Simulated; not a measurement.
The system is GdSe.

```
Gd Se
1.0
     0.00000    2.88550    2.88550
     2.88550    0.00000    2.88550
     2.88550    2.88550    0.00000
Gd Se
1 1
Direct
  0.00000 0.00000 0.00000
  0.50000 0.50000 0.50000
```

Program: an electronic-structure code. Alike in all runs: task band structure; potentials or basis all-electron LAPW, scalar-relativistic; spin collinear, ferromagnetic start; cell as given; k mesh 8 × 8 × 8; cutoff (eV) 228; smearing fermi-dirac 0.05 eV; basis error allowed 0.001 eV/atom.

Q: Order these runs on this cell by their pressure, lowest first.
A. level LDA
B. level PBEsol
C. level r2SCAN

A: A (-2.7 GPa), B (-0.5 GPa), C (2.3 GPa).

Caveats: an open f shell can end in a state above the lowest; a cell with one magnetic atom can't hold antiferromagnetic order, which such compounds often take.

Not every run made on this cell is shown here.

Run times: 3 timed runs behind this (inputs of 2 atoms) took 30 to 55 s of wall time each, on 2 threads of Intel Xeon Platinum 8259CL (Skylake/Cascade Lake). The hosts were shared, and the program was a development build.
